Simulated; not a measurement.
# TaRu: compression at zero temperature

One table from this session's results is given with a row withheld; the runs are named, their logs left out.

Method: DFT PBEsol, scalar-relativistic, plane waves, PAW.

### The structure to begin with

The structure is cubic, space group Pm-3m (No. 221). Conventional cell: a = 3.187 Å, b = 3.187 Å, c = 3.187 Å, α = 90.00°, β = 90.00°, γ = 90.00°. Around Ta (site symmetry m-3m) lie 8 Ru at 2.76 Å. Ru (site symmetry m-3m) is surrounded by 8 Ta at 2.76 Å.

As a file:

```
CELL_PARAMETERS angstrom
3.18700 0.00000 0.00000
0.00000 3.18700 0.00000
0.00000 0.00000 3.18700
ATOMIC_POSITIONS crystal
Ta 0.50000 0.50000 0.50000
Ru 0.00000 0.00000 0.00000
```

The structure comes from the Crystallography Open Database.

Set-up of the first run:

(A quick probe on a coarse mesh, which set the mesh and smearing, is not shown.)

The input, input.yaml:

```yaml
crystal:
  lattice:
    - [3.187, 0.0, 0.0]
    - [0.0, 3.187, 0.0]
    - [0.0, 0.0, 3.187]
  atoms:
    - { symbol: Ta, position: [0.5, 0.5, 0.5] }
    - { symbol: Ru, position: [0.0, 0.0, 0.0] }
basis:
  ecutwfc: 420
kpoints:
  mp_grid: { grid: [6, 6, 6] }
hamiltonian:
  xc: pbesol
scf:
  occupations: { method: gaussian, width: 0.1 }
output:
  forces: true
  stress: true
  eigenvalues: true
relax:
  adjacent_minimum: "off"
  f_tol: 0.05
  max_steps: 80
  cell: { stress_tol: 0.5 }
```

Steps of the session up to this table: A loose first relaxation; Relaxing cell and atoms; Relaxing at -3 GPa; Target pressure 3 GPa; 8 GPa; 15 GPa; 30 GPa; 60 GPa.

One of the session's tables, all rows but one given; the rest of the session is left out.

| P (GPa) | V (Å³/atom) | a (Å) | b (Å) | c (Å) | ΔH (eV/atom) |
| --- | --- | --- | --- | --- | --- |
| -3 | 15.65 | 3.152 | 3.152 | 3.152 | -0.291 |
| 0 | 15.48 | 3.140 | 3.140 | 3.140 | 0.000 |
| 3 | 15.31 | 3.129 | 3.129 | 3.129 | 0.288 |
| 8 | ? | ? | ? | ? | ? |
| 15 | 14.72 | 3.088 | 3.088 | 3.088 | 1.412 |
| 30 | 14.13 | 3.046 | 3.046 | 3.046 | 2.761 |
| 60 | 13.21 | 2.978 | 2.978 | 2.978 | 5.315 |

Estimate the missing values for P (GPa) = 8.

Worked estimate for «V (Å³/atom)». A straight line through the neighbours (3, 15.31) and (15, 14.72) gives 15.31 + (14.72 − 15.31) × (8 − 3) / (15 − 3) = 15.06; a parabola fitted to 4 rows on both sides gives 15.05.

As computed: V (Å³/atom): 15.05; a (Å): 3.111; b (Å): 3.111; c (Å): 3.111; ΔH (eV/atom): 0.762. In «V (Å³/atom)» the line misses by +0.01 and the parabola by 0.00.

ΔH is E + PV over the energy at zero pressure; a, b and c are the vectors of the computed cell. 

To keep in mind: Other structures may take over in this range; these runs cannot find them. The runs treat Ta without spin-orbit coupling.

Time and hardware: 9 timed runs behind this (inputs of 2 atoms) needed 0.6 to 14 s of wall time each (median 12 s), on one thread of Intel Xeon 6975P-C (Granite Rapids), where recorded. Among them: PBEsol single point, 0.6 s; PBEsol cell relaxation (2 runs), 2.6 to 7.7 s each. Each time covers all that its run computed. Some hosts were shared, and the program was a development build.
